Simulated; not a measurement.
# Two inputs for K2PH3SeO8

This input was run with an electronic-structure code:

```yaml
crystal:
  lattice:
    - [7.395724, 0.0, 0.0]
    - [0.0, 7.602825, 0.0]
    - [-6.090352, 0.0, 7.555748]
  atoms:
    - { symbol: K, position: [0.999121, 0.944381, 0.99882] }
    - { symbol: K, position: [0.999121, 0.055619, 0.49882] }
    - { symbol: K, position: [0.786294, 0.451408, 0.08241] }
    - { symbol: K, position: [0.786294, 0.548592, 0.58241] }
    - { symbol: H, position: [0.353915, 0.736523, 0.754886] }
    - { symbol: H, position: [0.353915, 0.263477, 0.254886] }
    - { symbol: H, position: [0.267597, 0.750142, 0.395733] }
    - { symbol: H, position: [0.267597, 0.249858, 0.895733] }
    - { symbol: H, position: [0.502522, 0.676997, 0.183706] }
    - { symbol: H, position: [0.502522, 0.323003, 0.683706] }
    - { symbol: P, position: [0.23426, 0.461615, 0.040659] }
    - { symbol: P, position: [0.23426, 0.538385, 0.540659] }
    - { symbol: Se, position: [0.536601, 0.952413, 0.032847] }
    - { symbol: Se, position: [0.536601, 0.047587, 0.532847] }
    - { symbol: O, position: [0.48427, 0.538657, 0.188569] }
    - { symbol: O, position: [0.48427, 0.461343, 0.688569] }
    - { symbol: O, position: [0.541256, 0.862717, 0.194445] }
    - { symbol: O, position: [0.541256, 0.137283, 0.694445] }
    - { symbol: O, position: [0.277836, 0.949898, 0.385155] }
    - { symbol: O, position: [0.277836, 0.050102, 0.885155] }
    - { symbol: O, position: [0.234763, 0.617215, 0.389235] }
    - { symbol: O, position: [0.234763, 0.382785, 0.889235] }
    - { symbol: O, position: [0.206162, 0.699687, 0.628818] }
    - { symbol: O, position: [0.206162, 0.300313, 0.128818] }
    - { symbol: O, position: [0.570205, 0.212357, 0.434222] }
    - { symbol: O, position: [0.570205, 0.787643, 0.934222] }
    - { symbol: O, position: [0.752868, 0.904906, 0.622926] }
    - { symbol: O, position: [0.752868, 0.095094, 0.122926] }
    - { symbol: O, position: [0.03969, 0.408392, 0.459588] }
    - { symbol: O, position: [0.03969, 0.591608, 0.959588] }
kpoints:
  mp_grid: { grid: [4, 3, 3] }
scf:
  occupations: { method: fermi_dirac, width: 0.02 }
hamiltonian:
  xc: pbe
  pseudopotentials: { kind: paw }
output:
  forces: true
  stress: true
  populations: true
  efg:
    quadrupole_moments_barn: { K: 0.0603, H: 0.00285783, O: -0.02558 }
    contact_densities: true
basis:
  xc_grid: 2
accuracy: low
```

It converged. Of its output the block on the nuclei alone is shown, without the SCF iterations, energies, forces and stress (one atom of each set, the first 14 sets):

```
--- PAW observables at the nuclei: V_zz in 10²¹ V/m², potentials from the cell's mean, atoms counted from 1 ---
  atom   1  K  V_zz =    -1.118481   η = 0.2290   by run symmetry: allowed   C_q = -1.6308 MHz
            electrostatic potential = -2063.542770 V   contact ρ = 34766.385575 e/Å³
  atom   3  K  V_zz =    -1.334774   η = 0.2812   by run symmetry: allowed   C_q = -1.9462 MHz
            electrostatic potential = -2063.385002 V   contact ρ = 34766.307278 e/Å³
  atom   5  H  V_zz =    +1.805493   η = 0.1863   by run symmetry: allowed   C_q = +0.1248 MHz
            electrostatic potential = -34.955945 V   contact ρ = 2.453626 e/Å³
  atom   7  H  V_zz =    +2.063145   η = 0.0979   by run symmetry: allowed   C_q = +0.1426 MHz
            electrostatic potential = -35.066309 V   contact ρ = 2.525196 e/Å³
  atom   9  H  V_zz =    +1.444769   η = 0.1246   by run symmetry: allowed   C_q = +0.0998 MHz
            electrostatic potential = -34.966672 V   contact ρ = 2.385986 e/Å³
  atom  11  P  V_zz =    -4.207399   η = 0.2552   by run symmetry: allowed
            electrostatic potential = -1486.328214 V   contact ρ = 16008.304635 e/Å³
  atom  13  Se V_zz =    -2.742163   η = 0.5072   by run symmetry: allowed
            electrostatic potential = -4700.985133 V   contact ρ = 262853.014051 e/Å³
  atom  15  O  V_zz =   +10.989545   η = 0.6937   by run symmetry: allowed   C_q = -6.7973 MHz
            electrostatic potential = -617.415491 V   contact ρ = 2155.663547 e/Å³
  atom  17  O  V_zz =   +17.052493   η = 0.1613   by run symmetry: allowed   C_q = -10.5473 MHz
            electrostatic potential = -617.897296 V   contact ρ = 2159.888531 e/Å³
  atom  19  O  V_zz =   +17.376882   η = 0.1391   by run symmetry: allowed   C_q = -10.7480 MHz
            electrostatic potential = -617.884299 V   contact ρ = 2159.921681 e/Å³
  atom  21  O  V_zz =   +11.450160   η = 0.6679   by run symmetry: allowed   C_q = -7.0822 MHz
            electrostatic potential = -617.369250 V   contact ρ = 2155.541091 e/Å³
  atom  23  O  V_zz =   +11.250063   η = 0.7674   by run symmetry: allowed   C_q = -6.9584 MHz
            electrostatic potential = -617.278548 V   contact ρ = 2155.398263 e/Å³
  atom  25  O  V_zz =   +17.147462   η = 0.2140   by run symmetry: allowed   C_q = -10.6061 MHz
            electrostatic potential = -617.849143 V   contact ρ = 2159.843240 e/Å³
  atom  27  O  V_zz =   +17.917300   η = 0.0252   by run symmetry: allowed   C_q = -11.0822 MHz
            electrostatic potential = -618.099077 V   contact ρ = 2160.460756 e/Å³
```

(1) Can these gradients be trusted, and how do they compare with a run on standard settings?

Results:

(1) They agree with the standard run. Against the standard input the change is `basis.xc_grid`: not typed → 2; `accuracy`: not typed → low. A site carries the number of its first atom; V_zz in 10²¹ V/m².

| site | atom | V_zz standard | η standard | V_zz here | η here |
| --- | --- | --- | --- | --- | --- |
| K1 | 1 | -1.12 | 0.23 | -1.12 | 0.23 |
| K3 | 3 | -1.33 | 0.28 | -1.33 | 0.28 |
| H5 | 5 | 1.81 | 0.19 | 1.81 | 0.19 |
| H7 | 7 | 2.06 | 0.10 | 2.06 | 0.10 |
| H9 | 9 | 1.44 | 0.12 | 1.44 | 0.12 |
| P | 11 | -4.21 | 0.26 | -4.21 | 0.26 |
| Se | 13 | -2.74 | 0.51 | -2.74 | 0.51 |
| O15 | 15 | 10.99 | 0.69 | 10.99 | 0.69 |
| O17 | 17 | 17.05 | 0.16 | 17.05 | 0.16 |
| O19 | 19 | 17.38 | 0.14 | 17.38 | 0.14 |
| O21 | 21 | 11.45 | 0.67 | 11.45 | 0.67 |
| O23 | 23 | 11.25 | 0.77 | 11.25 | 0.77 |

All printed values agree. The table leaves out 3 of the 15 sites, with |V_zz| up to 17.92; their tensors move by 0.00 at most along any direction. SCF iterations: 9 and 9. In the changed run the accuracy preset is low, yet the gradients stay close to the reference.

On the reference run: The largest force is 0.3 eV/Å, so the atoms aren't at the calculated equilibrium and relaxing them would move these values.

Two timed runs behind this (inputs of 30 atoms) took 2 min of wall time each, on one thread of Arm Neoverse V2. Launch command: `dft run input.yaml --threads 1 --pin off --max-ram 2560MiB --backend cpu --events-out ev --progress --plain --runs-dir out`. The hosts were shared, so the times are rough. The program was a development build.
